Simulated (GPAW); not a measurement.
# LaCu2 in GPAW: convergence with density grid spacing (A)

Input of the first run (density grid spacing (A) 0.2); the others differ in this setting and in those tied to it:

File run.py:

```python
from ase.dft.bandgap import bandgap
from ase.io import read, write
from ase.units import GPa
from gpaw import GPAW, PW

atoms = read('POSCAR')

calc = GPAW(mode=PW(800),
            h=0.2,
            xc='PBE',
            kpts={'size': (5, 5, 4), 'gamma': True},
            occupations={'name': 'fermi-dirac', 'width': 0.05},
            nbands=35,
            convergence={'density': 1e-05, 'energy': 1e-05},
            maxiter=100,
            txt='gpaw.txt')
atoms.calc = calc
energy = atoms.get_potential_energy()
forces = atoms.get_forces()
stress = atoms.get_stress()
calc.write('gs.gpw')
write('result.traj', atoms)
print(f'Energy: {energy:.6f} eV')
print('Forces (eV/A):')
print(forces.round(4))
print('Stress (GPa):', (stress / GPa).round(3))
print('Fermi level:', round(calc.get_fermi_level(), 4), 'eV')
print(f'Gap: {bandgap(calc)[0]:.4f} eV, direct: {bandgap(calc, direct=True)[0]:.4f} eV')
```

The input POSCAR:

```
LaCu2
1.0
    4.3450000000      0.0000000000      0.0000000000
   -2.1725000000      3.7628803794      0.0000000000
    0.0000000000      0.0000000000      3.8190000000
La Cu
1 2
Direct
    0.0000000000      0.0000000000      0.0000000000
    0.6666666667      0.3333333333      0.5000000000
    0.3333333333      0.6666666667      0.5000000000
```

Potentials or basis: GPAW PAW data sets (gpaw-data 1.2.1), pw.

Launch:

```bash
$ OMP_NUM_THREADS=1 python run.py
```

Hardware: 1 thread of Arm Neoverse V1, on a shared host.

| density grid spacing (A) | energy less the tightest run, at zero smearing (meV/atom) | SCF cycles | CPU time (s) | peak memory (GiB) |
| --- | --- | --- | --- | --- |
| 0.24 | refused | - | - | - |
| 0.2 | 0.03 | 12 | 30 | 0.2 |
| 0.17 | -0.01 | 12 | 39 | 0.22 |
| 0.15 | 0.00 | 12 | 47 | 0.24 |
| 0.13 | 0.00 | 12 | 62 | 0.28 |
| 0.11 | 0.00 | 12 | 80 | 0.33 |
| 0.09 | 0.00 | 12 | 150 | 0.49 |

Against the tightest run, the energy stays within 1 meV/atom from 0.2 on. The tightest run that finished is the yardstick and may itself not be fully converged.

Caveat, for the tightest run too: the k mesh is coarse (spacing up to 0.41 Å⁻¹), so the values aren't converged; with these Cu and Au data sets, volumes or pressures lay over 1.5 % or 2 GPa off other programs in two to four cells of ten; one-centre terms of the f shell are cut off. The run has no spin-orbit coupling, so splittings on La are missing.
